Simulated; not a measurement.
Structure optimisation: osmium, hcp

These are results of an electronic-structure code, DFT, BLYP, plane waves (420 eV) with PAW, scalar-relativistic, not measurements. The PAW files were generated under PBE, with cores re-solved for the functional.

k-point mesh 13×13×7, Fermi-Dirac smearing 0.1 eV, no spin polarisation. Cell and atoms relax.

Starting structure:

```cif
data_structure
_symmetry_space_group_name_H-M 'P 1'
_symmetry_Int_Tables_number 1
_cell_length_a 2.7352
_cell_length_b 2.7352
_cell_length_c 4.3190
_cell_angle_alpha 90.000
_cell_angle_beta 90.000
_cell_angle_gamma 120.000
_cell_volume 27.98
loop_
_atom_site_label
_atom_site_type_symbol
_atom_site_fract_x
_atom_site_fract_y
_atom_site_fract_z
_atom_site_occupancy
Os1 Os 0.33333 0.66667 0.25000 1
Os2 Os 0.66667 0.33333 0.75000 1
```

Task: What cell does the relaxation end in?

Result: P6_3/mmc with a = 2.798 Å, c = 4.398 Å (c/a = 1.572); 14.91 Å³ per atom against 13.99 at the start (6.6 %).

Task: How much energy does the relaxation gain?

Result: 68.6 meV per atom.

The BLYP relaxation behind this (2 atoms in its input) took 19 s of wall time on one thread (processor not recorded). The program was a development build.
